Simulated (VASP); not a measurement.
The system is MnCrAs.

```
As Mn Cr
1.0
     3.57799    0.00000    0.00000
     0.00000    3.57799    0.00000
     0.00000    0.00000    6.12627
As Mn Cr
2 2 2
Direct
  0.50000 0.00000 0.72806
  0.00000 0.50000 0.27194
  0.50000 0.50000 0.00000
  0.00000 0.00000 0.00000
  0.50000 0.00000 0.33471
  0.00000 0.50000 0.66529
```

The cell comes from a database or a generator and needn't be the stable form of this composition.

| Property | Result |
| --- | --- |
| Program | VASP 6.6.1 |
| Task | relaxation of cell and atoms |
| Functional | vdW-DF |
| Potentials or basis | VASP PAW PBE potentials, release 64 (As, Mn_pv, Cr_pv) |
| Cutoff | 600 eV |
| k mesh | 6 × 6 × 4 |
| Occupations | fermi-dirac, width 0.05 eV |
| Spin | collinear spin, ferromagnetic start |
| Starting moments | [0.0, 0.0, 4.0, 4.0, 3.0, 3.0] μB |

At the start: pressure 7.5 GPa; volume 13.07 Å³/atom.

How do energy, volume and symmetry change on relaxing?

Over 12 steps the energy falls by 48.5 meV/atom and the volume is 14.43 Å³/atom (+10.4 %); space group P4/nmm (No. 129, to 0.05 Å); moment 9.72 μB per cell.

Step by step:
| step | energy change (eV) | largest force (eV/Å) | pressure (GPa) | volume (Å³) |
| --- | --- | --- | --- | --- |
| 1 | 0.0000 | 0.2235 | 7.52 | 78.43 |
| 2 | -0.1525 | 0.6000 | -1.52 | 85.60 |
| 3 | -0.1580 | 0.5993 | -0.12 | 84.57 |
| 4 | -0.1940 | 0.4655 | -1.33 | 85.59 |
| 5 | -0.2241 | 0.2553 | -1.88 | 87.19 |
| 6 | -0.2105 | 0.3679 | -2.84 | 90.46 |
| 7 | -0.2345 | 0.1948 | -1.78 | 88.19 |
| 8 | -0.2675 | 0.0537 | -1.21 | 87.71 |
| 9 | -0.2872 | 0.1717 | -0.21 | 86.98 |
| 10 | -0.2897 | 0.1094 | -0.12 | 86.83 |
| 11 | -0.2911 | 0.0246 | 0.13 | 86.50 |
| 12 | -0.2913 | 0.0120 | 0.08 | 86.57 |

Final structure:
```
As Mn Cr
1.0
     3.62669    0.00000    0.00000
     0.00000    3.62669    0.00000
     0.00000    0.00000    6.58213
As Mn Cr
2 2 2
Cartesian
  1.8133 0.0000 4.8494
  0.0000 1.8133 1.7327
  1.8133 1.8133 0.0000
  0.0000 0.0000 0.0000
  1.8133 0.0000 2.3598
  0.0000 1.8133 4.2223
```

Caveat: the PAW data sets were made with another functional, which shifts forces and pressure a little; only a ferromagnetic start was run, and an antiferromagnetic order may lie lower in energy.

The vdW-DF cell relaxation behind this (6 atoms in its input) needed 37 min (wall time) on one MPI rank of AMD EPYC 9R14 (Zen 4). Launch command: `mpirun -np 1 vasp_std > vasp.out`. The host was shared with other jobs.
